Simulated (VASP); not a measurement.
A run of VASP 6.6.1:

File INCAR:

```
SYSTEM = MgSn
  PREC = Accurate
  ENCUT = 520
  EDIFF = 1E-6
  ISMEAR = 1
  SIGMA = 0.1
  LREAL = .False.
  LASPH = .True.
  NELM = 150
  ALGO = Normal
  ISIF = 2
  LWAVE = .False.
  LCHARG = .False.
  MAGMOM = 0 0 0 0 0 0
  LORBIT = 11
  LSORBIT = .True.
  GGA_COMPAT = .False.
  LORBMOM = .True.
  GGA = PE
  NBANDS = 28
```

File KPOINTS:

```
regular mesh
0
Gamma
  7 7 7
  0 0 0
```

Contents of POSCAR:

```
MgSn
1.0
    0.0000000000      2.9967970000      2.9967970000
    2.9967970000      0.0000000000      2.9967970000
    2.9967970000      2.9967970000      0.0000000000
Mg Sn
1 1
Direct
    0.0000000000      0.0000000000      0.0000000000
    0.5000000000      0.5000000000      0.5000000000
```

Potentials or basis: VASP PAW PBE potentials, release 64 (Mg, Sn_d).

Command:

```sh
$ cat potpaw_PBE.64/Mg/POTCAR potpaw_PBE.64/Sn_d/POTCAR > POTCAR
$ mpirun -np 1 vasp_ncl > vasp.out
```

Hardware: 1 thread of Intel(R) Xeon(R) 6975P-C (Granite Rapids), on a shared host.

Problem. How long does it take, and how much memory?

Solution. Run time: 31 s on 1 thread of Intel(R) Xeon(R) 6975P-C (Granite Rapids), on a shared host, peak memory 0.32 GiB. Counts: scf iterations 11, k points 20.
